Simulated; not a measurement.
Level of theory: DFT PBE, scalar-relativistic, plane waves, PAW. Settings: cutoff 420 eV, Γ-centred meshes no coarser than 0.19 Å⁻¹ for metals and 0.3 Å⁻¹ for insulators (2π included), Gaussian smearing.

All energies are static (0 K, no zero-point motion). Larger cells and other orderings weren't all tried, so the list isn't exhaustive. The k mesh leaves about 4 meV/atom of noise in metals. No run is spin-polarised.

20 distinct structures were compared, and only named types are asked about.

Problem. Which is lower for Ag, the dhcp or the omega structure, and by how much?

Solution. The dhcp structure, by 62 meV/atom. It takes 17.9 Å³/atom against 18.2.

Problem. Which is lower for Ag, the omega or the hcp structure, and by how much?

Solution. The hcp structure, by 60 meV/atom. It takes 17.9 Å³/atom against 18.2.

Problem. Which is lower for Ag, the samarium (9R) or the bcc structure, and by how much?

Solution. The samarium (9R) structure, by 31 meV/atom. It takes 17.9 Å³/atom against 18.0.

Cost: 51 of the runs behind this (PBE cell relaxation) took 0.95 s to 4.8 min of wall time each (median 47 s), on 1 to 8 threads of various AMD EPYC, Arm Neoverse and Intel Xeon processors (where recorded). Some hosts were shared, and the program was a development build.
